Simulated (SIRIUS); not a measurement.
# TiRh (Pm-3m) in SIRIUS: equation of state, part 3 of 4

SIRIUS 7.12.0. The steps go on from the part before.

## 5. Equation of state, PBEsol, 15.42 Å³/atom (volume scaled by 1.02)

File sirius.json:

```json
{
  "control": {
    "processing_unit": "cpu",
    "std_evp_solver_name": "lapack",
    "gen_evp_solver_name": "lapack",
    "verbosity": 2,
    "print_forces": false,
    "ortho_rf": true,
    "use_second_variation": true,
    "rmt_max": 3.0,
    "num_bands_to_print": 24,
    "save_wf": true
  },
  "parameters": {
    "electronic_structure_method": "full_potential_lapwlo",
    "xc_functionals": ["XC_GGA_X_PBE_SOL", "XC_GGA_C_PBE_SOL"],
    "core_relativity": "dirac",
    "valence_relativity": "iora",
    "num_fv_states": 26,
    "smearing": "fermi_dirac",
    "smearing_width": 0.0018374661,
    "pw_cutoff": 20,
    "gk_cutoff": 3.7,
    "lmax_apw": 11,
    "lmax_rho": 8,
    "lmax_pot": 8,
    "num_mag_dims": 0,
    "auto_rmt": 0,
    "ngridk": [9, 9, 9],
    "shiftk": [0, 0, 0],
    "num_dft_iter": 80,
    "energy_tol": 1e-07,
    "density_tol": 1e-05,
    "use_symmetry": true
  },
  "settings": {"tol_ne": 1e-10},
  "iterative_solver": {"type": "exact"},
  "mixer": {"type": "anderson", "beta": 0.5, "max_history": 8},
  "unit_cell": {
    "lattice_vectors": [[5.9258656902, 0.0, 0.0], [0.0, 5.9258656902, 0.0], [0.0, 0.0, 5.9258656902]],
    "atom_types": ["Rh", "Ti"],
    "atom_files": {"Rh": "Rh.json", "Ti": "Ti.json"},
    "atoms": {"Rh": [[0.0, 0.0, 0.0]], "Ti": [[0.5, 0.5, 0.5]]}
  }
}
```

File Rh.json:

```json
{
  "name": "rhodium",
  "symbol": "Rh",
  "number": 45,
  "mass": 102.9055,
  "rmin": 1e-06,
  "rmt": 2.53,
  "nrmt": 800,
  "rinf": 15.89,
  "core": "1s2s2p3s3p3d",
  "valence": [
    {"basis": [{"enu": 0.14, "dme": 0, "n": 0, "auto": 0}, {"enu": 0.14, "dme": 1, "n": 0, "auto": 0}]},
    {"l": 0, "n": 1, "basis": [{"enu": 0.24, "dme": 0, "n": 0, "auto": 0}]},
    {"l": 1, "n": 2, "basis": [{"enu": 0.24, "dme": 0, "n": 0, "auto": 0}]},
    {"l": 2, "n": 3, "basis": [{"enu": 0.24, "dme": 0, "n": 0, "auto": 0}]},
    {"l": 3, "n": 4, "basis": [{"enu": 0.24, "dme": 0, "n": 0, "auto": 0}]}
  ],
  "lo": [
    {"l": 0, "basis": [{"enu": 0.24, "dme": 0, "n": 0, "auto": 0}, {"enu": 0.24, "dme": 1, "n": 0, "auto": 0}]},
    {
      "l": 0,
      "basis": [{"enu": -2.6164, "dme": 0, "n": 4, "auto": 1}, {"enu": -2.6164, "dme": 1, "n": 4, "auto": 1}]
    },
    {
      "l": 0,
      "basis": [{"enu": -2.6164, "dme": 1, "n": 4, "auto": 1}, {"enu": 0.24, "dme": 0, "n": 0, "auto": 0}]
    },
    {"l": 0, "basis": [{"enu": 0.24, "dme": 0, "n": 0, "auto": 0}, {"enu": 2.7396, "dme": 0, "n": 0, "auto": 0}]},
    {"l": 1, "basis": [{"enu": 0.24, "dme": 0, "n": 0, "auto": 0}, {"enu": 0.24, "dme": 1, "n": 0, "auto": 0}]},
    {
      "l": 1,
      "basis": [{"enu": -1.4462, "dme": 0, "n": 4, "auto": 1}, {"enu": -1.4462, "dme": 1, "n": 4, "auto": 1}]
    },
    {
      "l": 1,
      "basis": [{"enu": -1.4462, "dme": 1, "n": 4, "auto": 1}, {"enu": 0.24, "dme": 0, "n": 0, "auto": 0}]
    },
    {"l": 1, "basis": [{"enu": 0.24, "dme": 0, "n": 0, "auto": 0}, {"enu": 3.1146, "dme": 0, "n": 0, "auto": 0}]},
    {"l": 2, "basis": [{"enu": 0.24, "dme": 0, "n": 0, "auto": 0}, {"enu": 0.24, "dme": 1, "n": 0, "auto": 0}]},
    {"l": 2, "basis": [{"enu": 0.24, "dme": 1, "n": 0, "auto": 0}, {"enu": 0.24, "dme": 2, "n": 0, "auto": 0}]},
    {"l": 2, "basis": [{"enu": 0.24, "dme": 0, "n": 0, "auto": 0}, {"enu": 2.6772, "dme": 0, "n": 0, "auto": 0}]},
    {"l": 3, "basis": [{"enu": 0.24, "dme": 0, "n": 0, "auto": 0}, {"enu": 0.24, "dme": 1, "n": 0, "auto": 0}]},
    {"l": 3, "basis": [{"enu": 0.24, "dme": 0, "n": 0, "auto": 0}, {"enu": 2.9584, "dme": 0, "n": 0, "auto": 0}]}
  ],
  "free_atom": [... radial grid and density of the free atom, the start of the SCF ...]
}
```

File Ti.json:

```json
{
  "name": "titanium",
  "symbol": "Ti",
  "number": 22,
  "mass": 47.867,
  "rmin": 1e-06,
  "rmt": 2.38,
  "nrmt": 800,
  "rinf": 17.51,
  "core": "1s2s2p",
  "valence": [
    {"basis": [{"enu": 0.14, "dme": 0, "n": 0, "auto": 0}, {"enu": 0.14, "dme": 1, "n": 0, "auto": 0}]},
    {"l": 0, "n": 1, "basis": [{"enu": 0.24, "dme": 0, "n": 0, "auto": 0}]},
    {"l": 1, "n": 2, "basis": [{"enu": 0.24, "dme": 0, "n": 0, "auto": 0}]},
    {"l": 2, "n": 3, "basis": [{"enu": 0.24, "dme": 0, "n": 0, "auto": 0}]},
    {"l": 3, "n": 4, "basis": [{"enu": 0.24, "dme": 0, "n": 0, "auto": 0}]}
  ],
  "lo": [
    {"l": 0, "basis": [{"enu": 0.24, "dme": 0, "n": 0, "auto": 0}, {"enu": 0.24, "dme": 1, "n": 0, "auto": 0}]},
    {
      "l": 0,
      "basis": [{"enu": -1.8803, "dme": 0, "n": 3, "auto": 1}, {"enu": -1.8803, "dme": 1, "n": 3, "auto": 1}]
    },
    {
      "l": 0,
      "basis": [{"enu": -1.8803, "dme": 1, "n": 3, "auto": 1}, {"enu": 0.24, "dme": 0, "n": 0, "auto": 0}]
    },
    {"l": 0, "basis": [{"enu": 0.24, "dme": 0, "n": 0, "auto": 0}, {"enu": 3.0647, "dme": 0, "n": 0, "auto": 0}]},
    {"l": 1, "basis": [{"enu": 0.24, "dme": 0, "n": 0, "auto": 0}, {"enu": 0.24, "dme": 1, "n": 0, "auto": 0}]},
    {
      "l": 1,
      "basis": [{"enu": -1.0203, "dme": 0, "n": 3, "auto": 1}, {"enu": -1.0203, "dme": 1, "n": 3, "auto": 1}]
    },
    {
      "l": 1,
      "basis": [{"enu": -1.0203, "dme": 1, "n": 3, "auto": 1}, {"enu": 0.24, "dme": 0, "n": 0, "auto": 0}]
    },
    {"l": 1, "basis": [{"enu": 0.24, "dme": 0, "n": 0, "auto": 0}, {"enu": 3.4884, "dme": 0, "n": 0, "auto": 0}]},
    {"l": 2, "basis": [{"enu": 0.24, "dme": 0, "n": 0, "auto": 0}, {"enu": 0.24, "dme": 1, "n": 0, "auto": 0}]},
    {"l": 2, "basis": [{"enu": 0.24, "dme": 1, "n": 0, "auto": 0}, {"enu": 0.24, "dme": 2, "n": 0, "auto": 0}]},
    {"l": 2, "basis": [{"enu": 0.24, "dme": 0, "n": 0, "auto": 0}, {"enu": 2.994, "dme": 0, "n": 0, "auto": 0}]},
    {"l": 3, "basis": [{"enu": 0.24, "dme": 0, "n": 0, "auto": 0}, {"enu": 0.24, "dme": 1, "n": 0, "auto": 0}]},
    {"l": 3, "basis": [{"enu": 0.24, "dme": 0, "n": 0, "auto": 0}, {"enu": 3.3118, "dme": 0, "n": 0, "auto": 0}]}
  ],
  "free_atom": [... radial grid and density of the free atom, the start of the SCF ...]
}
```

File sirius_start.json:

```json
{
  "control": {
    "processing_unit": "cpu",
    "std_evp_solver_name": "lapack",
    "gen_evp_solver_name": "lapack",
    "verbosity": 1,
    "print_forces": false,
    "ortho_rf": true,
    "use_second_variation": true,
    "rmt_max": 3.0,
    "num_bands_to_print": 24,
    "save_wf": false
  },
  "parameters": {
    "electronic_structure_method": "full_potential_lapwlo",
    "xc_functionals": ["XC_LDA_X", "XC_LDA_C_PW"],
    "core_relativity": "dirac",
    "valence_relativity": "iora",
    "num_fv_states": 26,
    "smearing": "fermi_dirac",
    "smearing_width": 0.0055123983,
    "pw_cutoff": 20,
    "gk_cutoff": 2.96,
    "lmax_apw": 11,
    "lmax_rho": 8,
    "lmax_pot": 8,
    "num_mag_dims": 0,
    "auto_rmt": 0,
    "ngridk": [4, 4, 4],
    "shiftk": [0, 0, 0],
    "num_dft_iter": 30,
    "energy_tol": 0.01,
    "density_tol": 0.05,
    "use_symmetry": true
  },
  "settings": {"tol_ne": 1e-10},
  "iterative_solver": {"type": "exact"},
  "mixer": {"type": "anderson", "beta": 0.5, "max_history": 8},
  "unit_cell": {
    "lattice_vectors": [[5.9258656902, 0.0, 0.0], [0.0, 5.9258656902, 0.0], [0.0, 0.0, 5.9258656902]],
    "atom_types": ["Rh", "Ti"],
    "atom_files": {"Rh": "Rh.json", "Ti": "Ti.json"},
    "atoms": {"Rh": [[0.0, 0.0, 0.0]], "Ti": [[0.5, 0.5, 0.5]]}
  }
}
```

Launch:

```sh
> OMP_NUM_THREADS=1 sirius.scf --input=sirius_start.json --output=start.json
> OMP_NUM_THREADS=1 sirius.scf --input=sirius.json --output=output.json --task=1
```

It took 77 s on 1 thread of Arm Neoverse V1, shared host; peak memory 0.43 GiB.

It converged, with:

* Free energy: -153358.8969 eV
* Band gap on the k mesh: none (metal or under the smearing width)
* All electrons inside the program's atomic spheres: Rh 43.97; Ti 20.29 (radii Rh 2.53, Ti 2.38 bohr)

## 6. Equation of state, PBEsol, 15.72 Å³/atom (volume scaled by 1.04)

Changes to sirius.json since step 5:

```diff
@@ -39,3 +39,3 @@
   "unit_cell": {
-    "lattice_vectors": [[5.9258656902, 0.0, 0.0], [0.0, 5.9258656902, 0.0], [0.0, 0.0, 5.9258656902]],
+    "lattice_vectors": [[5.9643464157, 0.0, 0.0], [0.0, 5.9643464157, 0.0], [0.0, 0.0, 5.9643464157]],
     "atom_types": ["Rh", "Ti"],
```

File Rh.json:

```json
{
  "name": "rhodium",
  "symbol": "Rh",
  "number": 45,
  "mass": 102.9055,
  "rmin": 1e-06,
  "rmt": 2.53,
  "nrmt": 800,
  "rinf": 15.89,
  "core": "1s2s2p3s3p3d",
  "valence": [
    {"basis": [{"enu": 0.13, "dme": 0, "n": 0, "auto": 0}, {"enu": 0.13, "dme": 1, "n": 0, "auto": 0}]},
    {"l": 0, "n": 1, "basis": [{"enu": 0.23, "dme": 0, "n": 0, "auto": 0}]},
    {"l": 1, "n": 2, "basis": [{"enu": 0.23, "dme": 0, "n": 0, "auto": 0}]},
    {"l": 2, "n": 3, "basis": [{"enu": 0.23, "dme": 0, "n": 0, "auto": 0}]},
    {"l": 3, "n": 4, "basis": [{"enu": 0.23, "dme": 0, "n": 0, "auto": 0}]}
  ],
  "lo": [
    {"l": 0, "basis": [{"enu": 0.23, "dme": 0, "n": 0, "auto": 0}, {"enu": 0.23, "dme": 1, "n": 0, "auto": 0}]},
    {
      "l": 0,
      "basis": [{"enu": -2.6264, "dme": 0, "n": 4, "auto": 1}, {"enu": -2.6264, "dme": 1, "n": 4, "auto": 1}]
    },
    {
      "l": 0,
      "basis": [{"enu": -2.6264, "dme": 1, "n": 4, "auto": 1}, {"enu": 0.23, "dme": 0, "n": 0, "auto": 0}]
    },
    {"l": 0, "basis": [{"enu": 0.23, "dme": 0, "n": 0, "auto": 0}, {"enu": 2.7296, "dme": 0, "n": 0, "auto": 0}]},
    {"l": 1, "basis": [{"enu": 0.23, "dme": 0, "n": 0, "auto": 0}, {"enu": 0.23, "dme": 1, "n": 0, "auto": 0}]},
    {
      "l": 1,
      "basis": [{"enu": -1.4562, "dme": 0, "n": 4, "auto": 1}, {"enu": -1.4562, "dme": 1, "n": 4, "auto": 1}]
    },
    {
      "l": 1,
      "basis": [{"enu": -1.4562, "dme": 1, "n": 4, "auto": 1}, {"enu": 0.23, "dme": 0, "n": 0, "auto": 0}]
    },
    {"l": 1, "basis": [{"enu": 0.23, "dme": 0, "n": 0, "auto": 0}, {"enu": 3.1046, "dme": 0, "n": 0, "auto": 0}]},
    {"l": 2, "basis": [{"enu": 0.23, "dme": 0, "n": 0, "auto": 0}, {"enu": 0.23, "dme": 1, "n": 0, "auto": 0}]},
    {"l": 2, "basis": [{"enu": 0.23, "dme": 1, "n": 0, "auto": 0}, {"enu": 0.23, "dme": 2, "n": 0, "auto": 0}]},
    {"l": 2, "basis": [{"enu": 0.23, "dme": 0, "n": 0, "auto": 0}, {"enu": 2.6672, "dme": 0, "n": 0, "auto": 0}]},
    {"l": 3, "basis": [{"enu": 0.23, "dme": 0, "n": 0, "auto": 0}, {"enu": 0.23, "dme": 1, "n": 0, "auto": 0}]},
    {"l": 3, "basis": [{"enu": 0.23, "dme": 0, "n": 0, "auto": 0}, {"enu": 2.9484, "dme": 0, "n": 0, "auto": 0}]}
  ],
  "free_atom": [... radial grid and density of the free atom, the start of the SCF ...]
}
```

File Ti.json:

```json
{
  "name": "titanium",
  "symbol": "Ti",
  "number": 22,
  "mass": 47.867,
  "rmin": 1e-06,
  "rmt": 2.38,
  "nrmt": 800,
  "rinf": 17.51,
  "core": "1s2s2p",
  "valence": [
    {"basis": [{"enu": 0.13, "dme": 0, "n": 0, "auto": 0}, {"enu": 0.13, "dme": 1, "n": 0, "auto": 0}]},
    {"l": 0, "n": 1, "basis": [{"enu": 0.23, "dme": 0, "n": 0, "auto": 0}]},
    {"l": 1, "n": 2, "basis": [{"enu": 0.23, "dme": 0, "n": 0, "auto": 0}]},
    {"l": 2, "n": 3, "basis": [{"enu": 0.23, "dme": 0, "n": 0, "auto": 0}]},
    {"l": 3, "n": 4, "basis": [{"enu": 0.23, "dme": 0, "n": 0, "auto": 0}]}
  ],
  "lo": [
    {"l": 0, "basis": [{"enu": 0.23, "dme": 0, "n": 0, "auto": 0}, {"enu": 0.23, "dme": 1, "n": 0, "auto": 0}]},
    {
      "l": 0,
      "basis": [{"enu": -1.8903, "dme": 0, "n": 3, "auto": 1}, {"enu": -1.8903, "dme": 1, "n": 3, "auto": 1}]
    },
    {
      "l": 0,
      "basis": [{"enu": -1.8903, "dme": 1, "n": 3, "auto": 1}, {"enu": 0.23, "dme": 0, "n": 0, "auto": 0}]
    },
    {"l": 0, "basis": [{"enu": 0.23, "dme": 0, "n": 0, "auto": 0}, {"enu": 3.0547, "dme": 0, "n": 0, "auto": 0}]},
    {"l": 1, "basis": [{"enu": 0.23, "dme": 0, "n": 0, "auto": 0}, {"enu": 0.23, "dme": 1, "n": 0, "auto": 0}]},
    {
      "l": 1,
      "basis": [{"enu": -1.0303, "dme": 0, "n": 3, "auto": 1}, {"enu": -1.0303, "dme": 1, "n": 3, "auto": 1}]
    },
    {
      "l": 1,
      "basis": [{"enu": -1.0303, "dme": 1, "n": 3, "auto": 1}, {"enu": 0.23, "dme": 0, "n": 0, "auto": 0}]
    },
    {"l": 1, "basis": [{"enu": 0.23, "dme": 0, "n": 0, "auto": 0}, {"enu": 3.4784, "dme": 0, "n": 0, "auto": 0}]},
    {"l": 2, "basis": [{"enu": 0.23, "dme": 0, "n": 0, "auto": 0}, {"enu": 0.23, "dme": 1, "n": 0, "auto": 0}]},
    {"l": 2, "basis": [{"enu": 0.23, "dme": 1, "n": 0, "auto": 0}, {"enu": 0.23, "dme": 2, "n": 0, "auto": 0}]},
    {"l": 2, "basis": [{"enu": 0.23, "dme": 0, "n": 0, "auto": 0}, {"enu": 2.984, "dme": 0, "n": 0, "auto": 0}]},
    {"l": 3, "basis": [{"enu": 0.23, "dme": 0, "n": 0, "auto": 0}, {"enu": 0.23, "dme": 1, "n": 0, "auto": 0}]},
    {"l": 3, "basis": [{"enu": 0.23, "dme": 0, "n": 0, "auto": 0}, {"enu": 3.3018, "dme": 0, "n": 0, "auto": 0}]}
  ],
  "free_atom": [... radial grid and density of the free atom, the start of the SCF ...]
}
```

Changes to sirius_start.json since step 5:

```diff
@@ -39,3 +39,3 @@
   "unit_cell": {
-    "lattice_vectors": [[5.9258656902, 0.0, 0.0], [0.0, 5.9258656902, 0.0], [0.0, 0.0, 5.9258656902]],
+    "lattice_vectors": [[5.9643464157, 0.0, 0.0], [0.0, 5.9643464157, 0.0], [0.0, 0.0, 5.9643464157]],
     "atom_types": ["Rh", "Ti"],
```

Potentials or basis: all-electron FP-LAPW, apw+lo standard.

Launch:

```sh
> OMP_NUM_THREADS=1 sirius.scf --input=sirius_start.json --output=start.json
> OMP_NUM_THREADS=1 sirius.scf --input=sirius.json --output=output.json --task=1
```

It took 69 s on 1 thread of Arm Neoverse V1, shared host; peak memory 0.43 GiB.

It converged, with:

| Quantity | Value |
| --- | --- |
| Free energy | -153358.8486 eV |
| Band gap on the k mesh | none (metal or under the smearing width) |
| All electrons inside the program's atomic spheres | Rh 43.94; Ti 20.25 (radii Rh 2.53, Ti 2.38 bohr) |

(Continued in part 4 of 4.)
